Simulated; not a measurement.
## Li$_{3}$TaO$_{4}$: random displacements

All numbers below come from an electronic-structure code, DFT PBEsol, scalar-relativistic, plane waves, PAW. The runs took a 420 eV cutoff, a Γ-centred 10×10×10 mesh and Gaussian smearing (0.05 eV). Spin–orbit coupling is left out, which matters for the heavy elements here. No spin polarisation. Energies are free energies at this smearing, counted from the undisturbed cell; pressure is positive in compression.

The undisturbed cell (as given, not relaxed at this level, and it needn't be the usual structure):

```xyz
8
Lattice="-2.0648 2.0648 4.3590 2.0648 -2.0648 4.3590 2.0648 2.0648 -4.3590" Properties=species:S:1:pos:R:3 pbc="T T T"
Li    0.0000    0.0000    4.3590
Li    2.0648    0.0000    2.1795
Li    0.0000    2.0648    2.1795
Ta    0.0000    0.0000    0.0000
O     2.0648    0.0000    0.0000
O     0.0000    0.0000    6.7813
O     0.0000    2.0648    0.0000
O     0.0000    0.0000    1.9366
```

The atoms are displaced (Å, in the unstrained cell):

```
atom ux uy uz
 Li1  -0.229  -0.049   0.025
 Li2   0.234  -0.373   0.236
 Li3   0.169  -0.420  -0.032
 Ta4   0.148   0.241   0.210
  O5  -0.507   0.135  -0.218
  O6  -0.008   0.366  -0.280
  O7   0.203  -0.129   0.013
  O8  -0.012   0.229   0.046
```

Strain (Voigt, engineering shear): (0.0401, 0.0171, 0.0007, -0.0336, 0.0529, 0.0028).

(1) What are the energy change, the stress and the forces?

Results:

(1) ΔE = 1115.2 meV/atom; stress (xx, yy, zz, yz, xz, xy; compression positive) (72.28, 59.55, 12.04, 8.83, -15.29, -0.50) GPa; gap on the mesh 2.63 eV.
```tsv
atom	Fx (eV/Å)	Fy	Fz
Li1	1.75	0.72	0.34
Li2	1.11	7.43	0.94
Li3	0.74	6.89	1.62
Ta4	-22.03	-5.34	-1.17
O5	23.44	-2.65	-4.28
O6	-1.91	-8.42	-0.37
O7	-2.31	6.71	-0.10
O8	-0.79	-5.34	3.01
```

Cost: 1 run of about 1.2 core-minutes, on Intel Xeon 6975P-C (Granite Rapids) (shared hosts).